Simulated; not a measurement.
This script for a scan of one input key of NaHF2, space group R-3m with the program's Python interface holds a mistake.

Contents of `nahf2.cif`:
```cif
data_NaHF2
_cell_length_a 5.002983
_cell_length_b 5.002983
_cell_length_c 5.002983
_cell_angle_alpha 40.63143
_cell_angle_beta 40.63143
_cell_angle_gamma 40.63143
_symmetry_space_group_name_H-M 'P 1'
_symmetry_Int_Tables_number 1
loop_
_symmetry_equiv_pos_as_xyz
'x, y, z'
loop_
_atom_site_label
_atom_site_type_symbol
_atom_site_fract_x
_atom_site_fract_y
_atom_site_fract_z
Na1 Na    0.000000    0.000000    0.000000
H2 H    0.500000    0.500000    0.500000
F3 F    0.417600    0.417600    0.417600
F4 F    0.582400    0.582400    0.582400
```

`run_edit.py`
```python
'''Keys set on an Input object, for NaHF2.'''

import dft as az
from ase.io import read

atoms = read('nahf2.cif')
structure = az.Crystal.from_ase(atoms)

base = (
    structure.calculation()
    .functional('LDA')
    .basis(38 * az.Ry)
    .kpoints(spacing=0.44)
    .occupations('fixed')
    .band_table()
)
typed = base.input()
rows = []
for value in [2, 5, 10]:
    edited = typed.set(az.key.scf.mixing.ndim, value)
    r = az.Session.from_dict(edited).plan().execute().report()
    rows.append((value, r['free_energy_ev'], r['n_iterations'], len(r['eigenvalues_ev'][0]) if 'eigenvalues_ev' in r else 0))
for row in rows:
    print('; '.join(f'{name} = {round(v, 4) if isinstance(v, float) else v}' for name, v in zip(['history', 'F eV', 'iterations', 'bands listed'], row)))
```

Output of `python run_edit.py`:
```text
Traceback (most recent call last):
  File "run_edit.py", line 21, in <module>
    r = az.Session.from_dict(edited).plan().execute().report()
TypeError: 'dict' object is not callable
```

Why does it end like this?

The fault: report is a dict, not a method. Mended:

```diff
--- before
+++ after
@@ -20,3 +20,3 @@
     edited = typed.set(az.key.scf.mixing.ndim, value)
-    r = az.Session.from_dict(edited).plan().execute().report()
+    r = az.Session.from_dict(edited).plan().execute().report
     rows.append((value, r['free_energy_ev'], r['n_iterations'], len(r['eigenvalues_ev'][0]) if 'eigenvalues_ev' in r else 0))
```

With that change:

```console
$ python run_edit.py
history = 2; F eV = -3073.2769; iterations = 9; bands listed = 16
history = 5; F eV = -3073.2769; iterations = 6; bands listed = 16
history = 10; F eV = -3073.2769; iterations = 6; bands listed = 16
```

Notes:
- Absolute energies stand on the zero of these potentials, so only differences at equal settings mean something. A total without «per atom» is that of the cell as typed.
- Energy and stress may still move on a finer k-point mesh.
- The structure is a deposited one; some such entries were measured under pressure or heat, so a shift against it needn't be the functional's error alone.
- Wall time of the script: 3.1 s on 1 thread of Arm Neoverse V2 (shared host), peak memory 0.39 GiB.

(Lines on the test bed's own set-up are left out of the output.)
